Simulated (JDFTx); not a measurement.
**Hf: equation of state with LDA**

Hf:

```
Hf
1.0
     3.19670    0.00000    0.00000
    -1.59835    2.76842    0.00000
     0.00000    0.00000    5.05780
Hf
2
Direct
  0.66667 0.33333 0.75000
  0.33333 0.66667 0.25000
```

```yaml
Program: JDFTx 1.7.0 (patched build)
Task: equation of state
Functional: LDA
Potentials_or_basis: PseudoDojo-SR-LDA-0.4.1-standard
Cutoff: 789 eV
Density_cutoff: 6313 eV
k_mesh: 10 × 10 × 5
Occupations: fermi-dirac, width 0.05 eV
Spin: no spin polarisation
```

The equilibrium volume is 20.56 Å³/atom (rough: see the caveat) and the bulk modulus at fixed shape and positions is 121 GPa (rough).

Energy against volume, from the lowest point:
| volume (Å³/atom) | energy (meV/atom) |
| --- | --- |
| 21.037 | 0.00 |
| 21.485 | 10.65 |
| 21.933 | 27.33 |
| 22.380 | 49.49 |
| 22.828 | 76.64 |
| 23.276 | 108.31 |
| 23.723 | 144.10 |

Caveat: the minimum lies near or beyond the end of the volumes run; the cell was scaled at fixed shape and fractional positions, which overstates the stiffness of a crystal with free parameters, most of all of layers and chains. The run has no spin-orbit coupling, so splittings on Hf are missing.
